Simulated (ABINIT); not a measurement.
# NiPt (P4/mmm) in ABINIT: further runs

One crystal, NiPt, is run at these levels: LDA; tasks: relaxation of cell and atoms, single point.

Program: ABINIT 10.8.3 (patched build). These are calculated values, not measurements. Logs are shortened: lines on timing, memory, paths and dates and some standing lists are left out, and cuts for length are marked. The log counts tension as positive stress, the text compression.

## (1) Starting point

It takes space group P4/mmm (No. 123, tetragonal). The conventional cell has a = 2.710 Å, b = 2.710 Å, c = 3.578 Å, α = 90.00°, β = 90.00°, γ = 90.00°. Around Pt (site symmetry 4/mmm) lie 8 Ni at 2.62 Å and 4 Pt at 2.71 Å. Ni (site symmetry 4/mmm) is surrounded by 8 Pt at 2.62 Å and 4 Ni at 2.71 Å.

The cell comes from a database or a generator and needn't be the stable form of this composition.

## (2) Relaxation of cell and atoms, LDA, collinear spin, ferromagnetic start

run.abi reads:

```
# Pseudopotentials
pp_dirpath "./"
pseudos "Pt.upf, Ni.upf"

# Structure
acell 3*1.0 Angstrom
rprim
     2.7099397941     0.0000000000     0.0000000000
     0.0000000000     2.7099397941     0.0000000000
     0.0000000000     0.0000000000     3.5783200000
ntypat 2
znucl 78 28
natom 2
typat 1 2
chkprim 0
chksymtnons 0
tolsym 1.0e-6
xred
            0.0            0.0            0.0
            1/2            1/2            1/2

# Plane-wave basis
ecut 49.0
ecutsm 0.5

# k points
kptopt 1
ngkpt 8 8 6
nshiftk 1
shiftk 0.0 0.0 0.0

# Exchange and correlation
ixc 7

# Bands and occupations
nband 23
occopt 3
tsmear 0.00183747

# Spin
nsppol 2
spinat
     0.0000000000     0.0000000000     0.0000000000
     0.0000000000     0.0000000000     1.0000000000

# SCF cycle
nstep 80
tolvrs 1.0e-12

# Output
iomode 3
prteig 0
prtebands 0
prtwf 0
prtden 0

# Relaxation
ionmov 2
optcell 2
ntime 50
tolmxf 2.0e-5
dilatmx 1.08
```

Potentials or basis: PseudoDojo NC SR LDA v0.4.1 standard.

Command:

```
mpirun --bind-to none -np 4 abinit run.abi > log 2>&1
```

run.abo:

```text
.Version 10.8.3 of ABINIT
 Symmetries : space group P4/m m m (#123); Bravais tP (primitive tetrag.)
================================================================================
 Values of the parameters that define the memory need of the present run
     intxc =       0    ionmov =       2      iscf =       7    lmnmax =       8
     lnmax =       8     mgfft =      48  mpssoang =       4    mqgrid =    3001
     natom =       2  nloc_mem =       1    nspden =       2   nspinor =       1
    nsppol =       2      nsym =      16    n1xccc =    2501    ntypat =       2
    occopt =       3   xclevel =       1
       mpw =        3687          nfft =       62208          nkpt =          60
================================================================================
================================================================================

--------------------------------------------------------------------------------
------------- Echo of variables that govern the present computation ------------
--------------------------------------------------------------------------------
 -outvars: echo values of preprocessed input variables --------
            acell      1.8897261259E+00  1.8897261259E+00  1.8897261259E+00 Bohr
              amu      1.95080000E+02  5.86900000E+01
          chkprim           0
      chksymtnons           0
          dilatmx      1.08000000E+00
             ecut      4.90000000E+01 Hartree
           ecutsm      5.00000000E-01 Hartree
           ionmov           2
                       outvar_i_n : Printing only first  50 k-points.
              ixc           7
                       outvar_i_n : Printing only first  50 k-points.
         kptrlatt        8    0    0      0    8    0      0    0    6
          kptrlen      4.05722687E+01
            natom           2
            nband          23
            ngfft          36      36      48
             nkpt          60
           nspden           2
           nsppol           2
            nstep          80
             nsym          16
            ntime          50
           ntypat           2
                       prtocc : prtvol=0, do not print more k-points.
                       1.000000  1.000000  1.000000  1.000000  1.000000  1.000000
                       1.000000  1.000000  1.000000  1.000000  1.000000  1.000000
                       1.000000  1.000000  1.000000  1.000000  1.000000  1.000000
                       0.000000  0.000000  0.000000  0.000000  0.000000
                       1.000000  1.000000  1.000000  1.000000  1.000000  1.000000
                       1.000000  1.000000  1.000000  1.000000  1.000000  1.000000
                       1.000000  1.000000  1.000000  1.000000  1.000000  1.000000
                       0.000000  0.000000  0.000000  0.000000  0.000000
                       1.000000  1.000000  1.000000  1.000000  1.000000  1.000000
                       1.000000  1.000000  1.000000  1.000000  1.000000  1.000000
                       1.000000  1.000000  1.000000  1.000000  1.000000  1.000000
                       0.000000  0.000000  0.000000  0.000000  0.000000
                       1.000000  1.000000  1.000000  1.000000  1.000000  1.000000
                       1.000000  1.000000  1.000000  1.000000  1.000000  1.000000
                       1.000000  1.000000  1.000000  1.000000  1.000000  1.000000
                       0.000000  0.000000  0.000000  0.000000  0.000000
                       1.000000  1.000000  1.000000  1.000000  1.000000  1.000000
[... 168 lines left out ...]
                       1.000000  1.000000  1.000000  1.000000  1.000000  1.000000
                       1.000000  1.000000  1.000000  1.000000  1.000000  1.000000
                       0.000000  0.000000  0.000000  0.000000  0.000000
                       1.000000  1.000000  1.000000  1.000000  1.000000  1.000000
                       1.000000  1.000000  1.000000  1.000000  1.000000  1.000000
                       1.000000  1.000000  1.000000  1.000000  1.000000  1.000000
                       0.000000  0.000000  0.000000  0.000000  0.000000
                       1.000000  1.000000  1.000000  1.000000  1.000000  1.000000
                       1.000000  1.000000  1.000000  1.000000  1.000000  1.000000
                       1.000000  1.000000  1.000000  1.000000  1.000000  1.000000
                       0.000000  0.000000  0.000000  0.000000  0.000000
                       1.000000  1.000000  1.000000  1.000000  1.000000  1.000000
                       1.000000  1.000000  1.000000  1.000000  1.000000  1.000000
                       1.000000  1.000000  1.000000  1.000000  1.000000  1.000000
                       0.000000  0.000000  0.000000  0.000000  0.000000
                       prtocc : prtvol=0, do not print more k-points.
           occopt           3
          optcell           2
           prtden           0
        prtebands           0
           prteig           0
            prtwf           0
            rprim      2.7099397941E+00  0.0000000000E+00  0.0000000000E+00
                       0.0000000000E+00  2.7099397941E+00  0.0000000000E+00
                       0.0000000000E+00  0.0000000000E+00  3.5783200000E+00
          spgroup         123
           spinat      0.0000000000E+00  0.0000000000E+00  0.0000000000E+00
                       0.0000000000E+00  0.0000000000E+00  1.0000000000E+00
           tolmxf      2.00000000E-05
           tolsym      1.00000000E-06
           tolvrs      1.00000000E-12
           tsmear      1.83747000E-03 Hartree
            typat      1  2
                       outvars : Printing only first  50 k-points.
           xangst      0.0000000000E+00  0.0000000000E+00  0.0000000000E+00
                       1.3549698970E+00  1.3549698970E+00  1.7891600000E+00
            xcart      0.0000000000E+00  0.0000000000E+00  0.0000000000E+00
                       2.5605220143E+00  2.5605220143E+00  3.3810223954E+00
             xred      0.0000000000E+00  0.0000000000E+00  0.0000000000E+00
                       5.0000000000E-01  5.0000000000E-01  5.0000000000E-01
            znucl       78.00000   28.00000

================================================================================

 chkinp: Checking input parameters for consistency.

================================================================================
== DATASET  1 ==================================================================

--- !DatasetInfo
iteration_state: {dtset: 1, }
dimensions: {natom: 2, nkpt: 60, mband: 23, nsppol: 2, nspinor: 1, nspden: 2, mpw: 3687, }
cutoff_energies: {ecut:  49.0, pawecutdg:  -1.0, }
electrons: {nelect:   3.60000000E+01, charge:   0.00000000E+00, occopt:   3.00000000E+00, tsmear:   1.83747000E-03, }
meta: {optdriver: 0, ionmov: 2, optcell: 2, iscf: 7, paral_kgb: 0, }
...

 Exchange-correlation functional for the present dataset will be:
  LDA: Perdew-Wang 92 LSD fit to Ceperley-Alder data - ixc=7
  J.P.Perdew and Y.Wang, PRB 45, 13244 (1992)

 Real(R)+Recip(G) space primitive vectors, cartesian coordinates (Bohr,Bohr^-1):
 R(1)=  5.1210440  0.0000000  0.0000000  G(1)=  0.1952727  0.0000000  0.0000000
 R(2)=  0.0000000  5.1210440  0.0000000  G(2)=  0.0000000  0.1952727  0.0000000
 R(3)=  0.0000000  0.0000000  6.7620448  G(3)=  0.0000000  0.0000000  0.1478843
 Unit cell volume ucvol=  1.7733525E+02 bohr^3
 Angles (23,13,12)=  9.00000000E+01  9.00000000E+01  9.00000000E+01 degrees

 getcut: wavevector=  0.0000  0.0000  0.0000  ngfft=  36  36  48
         ecut(hartree)=     57.154   => boxcut(ratio)=   2.06565

--- Pseudopotential description ------------------------------------------------
- pspini: atom type   1  psp file is ./Pt.upf
  78.00000  18.00000  180309                  znucl, zion, pspdat
12 -1012 3 -1 1340                            pspcod,pspxc,lmax,lloc,mmax
     nproj     2     2     2     2

- pspini: atom type   2  psp file is ./Ni.upf
  28.00000  18.00000  201201                  znucl, zion, pspdat
12 -1012 2 -1 1340                            pspcod,pspxc,lmax,lloc,mmax
     nproj     2     2     2     0

   1.66354185E+03                                ecore*ucvol(ha*bohr**3)
--------------------------------------------------------------------------------

================================================================================

=== [ionmov= 2] Broyden-Fletcher-Goldfarb-Shanno method (forces)
================================================================================

--- Iteration: ( 1/50) Internal Cycle: (1/1)
--------------------------------------------------------------------------------

---SELF-CONSISTENT-FIELD CONVERGENCE--------------------------------------------
[... 968 lines left out ...]
 Difference of energy with previous step (new-old):
           Absolute (Ha)=-1.60526E-09
           Relative     =-5.38026E-12

 At Broyd/MD step   9, gradients are converged :
  max grad (force/stress) = 2.9295E-06 < tolmxf= 2.0000E-05 ha/bohr (free atoms)

================================================================================

 ----iterations are completed or convergence reached----

 Mean square residual over all n,k,spin=   22.551E-08; max=  41.568E-05
 reduced coordinates (array xred) for    2 atoms
       0.000000000000      0.000000000000      0.000000000000
       0.500000000000      0.500000000000      0.500000000000
 rms dE/dt=  0.0000E+00; max dE/dt=  0.0000E+00; dE/dt below (all hartree)
    1       0.000000000000      0.000000000000      0.000000000000
    2       0.000000000000      0.000000000000      0.000000000000

 cartesian coordinates (angstrom) at end:
    1      0.00000000000000     0.00000000000000     0.00000000000000
    2      1.33824608141760     1.33824608141760     1.73226291524911

 cartesian forces (hartree/bohr) at end:
    1     -0.00000000000000    -0.00000000000000    -0.00000000000000
    2     -0.00000000000000    -0.00000000000000    -0.00000000000000
 frms,max,avg= 0.0000000E+00 0.0000000E+00   0.000E+00  0.000E+00  0.000E+00 h/b

 cartesian forces (eV/Angstrom) at end:
    1     -0.00000000000000    -0.00000000000000    -0.00000000000000
    2     -0.00000000000000    -0.00000000000000    -0.00000000000000
 frms,max,avg= 0.0000000E+00 0.0000000E+00   0.000E+00  0.000E+00  0.000E+00 e/A
 length scales=  5.057837165897  5.057837165897  6.547004975775 bohr
              =  2.676492162835  2.676492162835  3.464525830498 angstroms
 Fermi (or HOMO) energy (hartree) =   0.54263   Average Vxc (hartree)=  -0.55086
 Magnetization (Bohr magneton)=  2.31190936E-06
 Total spin up =  1.79999988E+01   Total spin down =  1.80000012E+01
 Eigenvalues (hartree) for nkpt=  60  k points, SPIN UP:
 kpt#   1, nband= 23, wtk=  0.00260, kpt=  0.0000  0.0000  0.0000 (reduced coord)
  -3.21498   -3.09167   -1.77724   -1.77304   -1.77304   -1.40163   -1.39729   -1.39729
   0.16887    0.30632    0.30818    0.42881    0.42881    0.47314    0.48609    0.51583
   0.54673    0.55507    0.55507    0.66769    0.97471    0.97471    0.98503
      occupation numbers for kpt#   1
   1.00000    1.00000    1.00000    1.00000    1.00000    1.00000    1.00000    1.00000
   1.00000    1.00000    1.00000    1.00000    1.00000    1.00000    1.00000    1.00000
   0.09670    0.00115    0.00115    0.00000    0.00000    0.00000    0.00000
 prteigrs : prtvol=0 or 1, do not print more k-points.

 Eigenvalues (hartree) for nkpt=  60  k points, SPIN DOWN:
 kpt#   1, nband= 23, wtk=  0.00260, kpt=  0.0000  0.0000  0.0000 (reduced coord)
  -3.21498   -3.09167   -1.77724   -1.77304   -1.77304   -1.40163   -1.39729   -1.39729
   0.16887    0.30632    0.30818    0.42881    0.42881    0.47314    0.48609    0.51583
   0.54673    0.55507    0.55507    0.66769    0.97471    0.97471    0.98503
      occupation numbers for kpt#   1
   1.00000    1.00000    1.00000    1.00000    1.00000    1.00000    1.00000    1.00000
   1.00000    1.00000    1.00000    1.00000    1.00000    1.00000    1.00000    1.00000
   0.09670    0.00115    0.00115    0.00000    0.00000    0.00000    0.00000
 prteigrs : prtvol=0 or 1, do not print more k-points.

--- !EnergyTerms
iteration_state     : {dtset: 1, itime: 9, icycle: 1, }
comment             : Components of total free energy in Hartree
kinetic             :  1.16232092122409E+02
hartree             :  6.56321319592455E+01
xc                  : -4.48693371802652E+01
Ewald energy        : -2.13882928844972E+02
psp_core            :  9.93256400548412E+00
local_psp           : -2.12464666660051E+02
non_local_psp       : -1.89392723130906E+01
internal            : -2.98359416911240E+02
'-kT*entropy'       : -1.10639997958021E-03
total_energy        : -2.98360523311220E+02
total_energy_eV     : -8.11880344037462E+03
band_energy         : -2.30853787067978E+01
...

 Cartesian components of stress tensor (hartree/bohr^3)
  sigma(1 1)=  2.92954895E-08  sigma(3 2)=  0.00000000E+00
  sigma(2 2)=  2.92954895E-08  sigma(3 1)=  0.00000000E+00
  sigma(3 3)= -5.49693853E-09  sigma(2 1)=  0.00000000E+00

-Cartesian components of stress tensor (GPa)         [Pressure= -5.2069E-04 GPa]
- sigma(1 1)=  8.61903057E-04  sigma(3 2)=  0.00000000E+00
- sigma(2 2)=  8.61903058E-04  sigma(3 1)=  0.00000000E+00
- sigma(3 3)= -1.61725515E-04  sigma(2 1)=  0.00000000E+00

== END DATASET(S) ==============================================================
================================================================================

 -outvars: echo values of variables after computation  --------
            acell      5.0578371659E+00  5.0578371659E+00  6.5470049758E+00 Bohr
           etotal     -2.9836052331E+02
            fcart     -0.0000000000E+00 -0.0000000000E+00 -0.0000000000E+00
                      -0.0000000000E+00 -0.0000000000E+00 -0.0000000000E+00
           strten      2.9295489458E-08  2.9295489486E-08 -5.4969385294E-09
                       0.0000000000E+00  0.0000000000E+00  0.0000000000E+00
           xangst      0.0000000000E+00  0.0000000000E+00  0.0000000000E+00
                       1.3382460814E+00  1.3382460814E+00  1.7322629152E+00
             xred      0.0000000000E+00  0.0000000000E+00  0.0000000000E+00
                       5.0000000000E-01  5.0000000000E-01  5.0000000000E-01
 Calculation completed.
```

It took 22 min on 4 MPI ranks of Intel Xeon Platinum 8259CL at 2.50GHz (Skylake/Cascade Lake), shared host; peak memory 0.48 GiB.

Results:

```yaml
Free_energy: -8118.8034 eV
Relaxed_volume: 12.41 Å³/atom
Relaxed_cell: a = 2.676 Å, b = 2.676 Å, c = 3.465 Å, α = 90.00°, β = 90.00°, γ = 90.00°
Space_group_after_relaxing_to_0.05_Å: P4/mmm (No. 123)
Energy_gained_by_relaxing: 26.7 meV/atom
Ionic_steps: 9
Pressure_after_relaxing: 0.0 GPa
Band_gap_on_the_k_mesh: none (metal or under the smearing width)
Net_moment: 0.00 μB per cell
```

The path:
```tsv
step	energy change (eV)	largest force (eV/Å)	pressure (GPa)	volume (Å³)
1	0.0000	0.0000	-12.09	26.28
2	-0.0425	0.0000	-5.08	25.32
3	-0.0500	0.0000	2.22	24.65
4	-0.0517	0.0000	0.18	24.82
5	-0.0523	0.0000	-0.23	24.85
6	-0.0533	0.0000	-0.40	24.86
7	-0.0533	0.0000	-0.13	24.83
8	-0.0533	0.0000	-0.01	24.82
9	-0.0533	0.0000	0.00	24.82
```

Final structure:
```
Pt Ni
1.0
     2.67649    0.00000    0.00000
     0.00000    2.67649    0.00000
     0.00000    0.00000    3.46453
Pt Ni
1 1
Direct
  0.00000 0.00000 0.00000
  0.50000 0.50000 0.50000
```

Caveat: small starting moments can end in a higher magnetic state in this program. Spin-orbit coupling is left out, which matters for the levels of Pt.

## (3) Single point, LDA, collinear spin, ferromagnetic start (cell relaxed)

run.abi reads:

```
# Pseudopotentials
pp_dirpath "./"
pseudos "Pt.upf, Ni.upf"

# Structure
acell 3*1.0 Angstrom
rprim
     2.6764921600     0.0000000000     0.0000000000
     0.0000000000     2.6764921600     0.0000000000
     0.0000000000     0.0000000000     3.4645258300
ntypat 2
znucl 78 28
natom 2
typat 1 2
xred
     0.0000000000     0.0000000000     0.0000000000
     0.5000000000     0.5000000000     0.5000000000
chkprim 0
chksymtnons 0
tolsym 1.0e-6

# Plane-wave basis
ecut 49.0

# k points
kptopt 1
ngkpt 8 8 6
nshiftk 1
shiftk 0.0 0.0 0.0

# Exchange and correlation
ixc 7

# Bands and occupations
nband 23
occopt 3
tsmear 0.05 eV

# Spin
nsppol 2
spinat
     0.0000000000     0.0000000000     0.0000000000
     0.0000000000     0.0000000000     1.0000000000

# SCF cycle
nstep 100
tolvrs 1.0e-10

# Output
iomode 3
prtwf 0
prtden 0
prteig 0
prtebands 0
```

Potentials or basis: PseudoDojo NC SR LDA v0.4.1 standard.

Command:

```
mpirun --bind-to none -np 4 abinit run.abi > log 2>&1
```

Run time: 2.9 min. Hardware: 4 MPI ranks of Intel Xeon Platinum 8259CL at 2.50GHz (Skylake/Cascade Lake), shared host; peak memory 0.36 GiB.

It converged, with:

```
Free energy                                           : -8118.8036 eV
Pressure                                              : 0.1 GPa
Band gap on the k mesh                                : none (metal or under the smearing width)
Net moment                                            : 0.22 μB per cell
Site moments                                          : Pt +0.07; Ni +0.16 μB
Valence electrons inside the program's atomic spheres : Pt 14.51; Ni 16.38
```

Stress tensor (GPa, compression positive):
```
0.01 0.00 0.00
0.00 0.01 0.00
0.00 0.00 0.15
```

Levels at points of the mesh, in eV from the Fermi level:
Spin up:
```csv
k point,band 14,band 15,band 16,band 17,band 18,band 19,band 20,band 21,band 22,band 23
"(0.00, 0.00, 0.00)",-1.96,-1.59,-0.79,0.06,0.27,0.27,3.39,11.75,11.75,12.02
"(0.50, 0.00, 0.00)",-2.56,-2.43,-1.58,-1.49,-1.39,0.61,2.45,11.62,12.15,14.97
"(0.50, 0.50, 0.00)",-0.31,0.12,0.33,0.33,0.89,1.47,1.47,8.30,10.41,11.75
"(0.00, 0.00, 0.50)",-2.21,-2.18,-1.58,-1.58,-1.43,-0.94,-0.67,16.05,16.78,17.08
"(0.50, 0.00, 0.50)",-1.87,-0.48,-0.40,-0.38,-0.05,0.08,0.29,5.58,7.70,16.86
"(0.50, 0.50, 0.50)",-2.78,-1.29,-1.15,-0.34,0.90,7.45,7.57,7.57,8.92,9.49
```
Spin down:
| k point | band 14 | band 15 | band 16 | band 17 | band 18 | band 19 | band 20 | band 21 | band 22 | band 23 |
| --- | --- | --- | --- | --- | --- | --- | --- | --- | --- | --- |
| (0.00, 0.00, 0.00) | -1.84 | -1.49 | -0.68 | 0.16 | 0.40 | 0.40 | 3.41 | 11.76 | 11.76 | 12.06 |
| (0.50, 0.00, 0.00) | -2.40 | -2.31 | -1.45 | -1.44 | -1.20 | 0.73 | 2.50 | 11.66 | 12.21 | 14.99 |
| (0.50, 0.50, 0.00) | -0.18 | 0.23 | 0.49 | 0.49 | 0.94 | 1.48 | 1.48 | 8.36 | 10.46 | 11.77 |
| (0.00, 0.00, 0.50) | -2.17 | -2.14 | -1.40 | -1.40 | -1.31 | -0.79 | -0.62 | 16.09 | 16.80 | 17.12 |
| (0.50, 0.00, 0.50) | -1.75 | -0.48 | -0.37 | -0.26 | 0.10 | 0.18 | 0.40 | 5.66 | 7.74 | 16.87 |
| (0.50, 0.50, 0.50) | -2.63 | -1.25 | -1.02 | -0.19 | 0.96 | 7.49 | 7.63 | 7.63 | 8.97 | 9.52 |

Caveat: small starting moments can end in a higher magnetic state in this program.
